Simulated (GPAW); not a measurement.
Crystal: TePb.

```xyz
2
Lattice="4.0023 0.0000 0.0000 0.0000 4.0023 0.0000 0.0000 0.0000 4.0023" Properties=species:S:1:pos:R:3 pbc="T T T"
Pb    0.0000    0.0000    0.0000
Te    2.0011    2.0011    2.0011
```

Measurements of this composition are mostly on another form, of space group No. 225.

| Property | Result |
| --- | --- |
| Program | GPAW 26.7.0 |
| Task | relaxation of cell and atoms |
| Functional | revPBE |
| Dispersion | D4 |
| Potentials or basis | the program's PAW data sets (release 1.2.1) made for this functional |
| Cutoff | 600 eV |
| Basis | pw |
| k mesh | 7 × 7 × 7 |
| Occupations | fermi-dirac, width 0.05 eV |
| Spin | no spin polarisation |

At the start: pressure 5.7 GPa; volume 32.05 Å³/atom.

Problem. Where does the relaxation end?

Solution. Over 6 steps the energy falls by 6.2 meV/atom and the volume is 32.42 Å³/atom (+1.2 %); space group Pm-3m (No. 221, to 0.05 Å).

Step by step:
```csv
step,energy change (eV),largest force (eV/Å),pressure (GPa),volume (Å³)
1,0.0000,0.0000,5.67,64.11
2,-0.0041,0.0000,-2.63,65.69
3,-0.0108,0.0000,-1.51,65.18
4,-0.0100,0.0000,2.30,64.51
5,-0.0123,0.0000,-0.40,64.91
6,-0.0124,0.0000,-0.08,64.85
```

Final structure:
```xyz
2
Lattice="4.0176 0.0000 0.0000 0.0000 4.0176 0.0000 0.0000 0.0000 4.0176" Properties=species:S:1:pos:R:3 pbc="T T T"
Pb    0.0000    0.0000    0.0000
Te    2.0088    2.0088    2.0088
```

Caveat: the real-space grid changes only in steps as the cell moves; pairwise dispersion overbinds metals, which lowers pressure and volume.

Run time: the revPBE+D4 cell relaxation behind this (2 atoms in its input) took 81 s (wall time) on one thread of Arm Neoverse V1. The host was shared, so the time is rough.
